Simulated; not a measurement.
# 17O NMR of the central transition in ZrO₂

Cell: a Materials Project structure (computed, not necessarily an observed phase), taken as it stands.

```cif
data_ZrO2
_symmetry_space_group_name_H-M 'Pnma'
_symmetry_Int_Tables_number 62
_cell_length_a 10.3739
_cell_length_b 3.4749
_cell_length_c 3.7929
_cell_angle_alpha 90.000
_cell_angle_beta 90.000
_cell_angle_gamma 90.000
loop_
_atom_site_label
_atom_site_type_symbol
_atom_site_symmetry_multiplicity
_atom_site_Wyckoff_symbol
_atom_site_fract_x
_atom_site_fract_y
_atom_site_fract_z
Zr Zr 4 c 0.8807 0.7500 0.7499
O5 O 4 c 0.2156 0.7500 0.4013
O7 O 4 c 0.4735 0.7500 0.2599
```

One atom of each set is listed.

Level of theory: DFT, PBE, plane waves and PAW (field gradients read without the response of the frozen cores, which leaves them typically 4 to 6 % off), with spin–orbit coupling, 420 eV cutoff, Γ-centred 3×7×6 k-points, Fermi–Dirac smearing 0.02 eV.

17O has I = 5/2 and Q = -25.58 mb (Pyykkö 2018); at 11.7 T its Larmor frequency is ν₀ = 67.6 MHz. Only the quadrupole interaction is simulated: positions count from each site's isotropic chemical shift, and J coupling is left out, as are shift anisotropy and dipolar coupling, which fast spinning averages.

The O sites: O5 (4 atoms; 3 Zr at 2.08–2.16 Å; also 1 Zr at 3.01 Å); O7 (4 atoms; 4 Zr at 2.09–2.30 Å).

Fitted components of the simulated spectrum:

```json
{"component": "A", "|C_Q| (MHz)": "0.348", "η": "0.32"}
{"component": "B", "|C_Q| (MHz)": "1.61", "η": "0.82"}
```

**Question.** Which site most likely gives which component?

**Answer.** By the calculation, A is O7, B is O5. Like point charges on the first shell alone (each adding as 1/d³) would give the same order.

The run behind this (12 atoms in its input) took 89 s on one thread of AMD EPYC 9R14 (Zen 4), with a peak memory of 1.2 GiB. Launch command: `dft run input.yaml --threads 1 --pin off --max-ram 3072MiB --backend cpu --events-out ev --progress --plain --runs-dir out`. The host was shared, so the time is rough. The program was a development build.
